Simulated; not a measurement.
## OsSb2: strain energy, fitted

OsSb2, Pnnm, a = 5.918 Å, b = 6.649 Å, c = 3.188 Å. The structure is a COD entry; whether it is the stable form wasn't checked. The program: LDA, PAW, 420 eV, Γ-centred 6×6×12 mesh on 6 atoms, Gaussian smearing 0.02 eV; no spin polarisation. Series: strain along c alone, the other axes held, atoms relaxed; x is the strain in per cent. y is the free energy over the unstrained cell, V0 = 20.905 Å³/atom.

```
x (%) y (meV/atom)
 -6.0         65.83
 -4.0         27.40
 -2.0          6.43
  0.0          0.00
  2.0             ?
  4.0         21.43
  6.0         45.48
```

Task: Fit y = c2 x² + c3 x³ to the other rows, turn c2 into a modulus, and predict the missing energy.

Result: Least squares on the rows shown. y = 1.5425 x² − 0.047060 x³. In eV per unit strain² c2 is 15.43; this is C33 with relaxed ions (E = ½ C33 V0 ε²): 2 × 15.43 × 160.2 / (20.905) = 236 GPa. At x = 2.0 the fit asked for gives 5.79 meV/atom. The run gave 5.69 meV/atom, so the fit is 0.10 meV/atom too high, within the rms miss on the fitted rows (0.19 meV/atom).

Spin–orbit coupling is left out, which can shift energies with elements as heavy as these.

Timing: 14 of the runs behind this (inputs of 6 atoms) needed 46 s to 3 min of wall time each (median 2.1 min), on one thread of Arm Neoverse V1. Of these: LDA single point, 46 s; LDA relaxation (6 runs), 2.5 to 3 min each. This isn't a like-for-like benchmark. The hosts were shared with other jobs. The program was a development build.
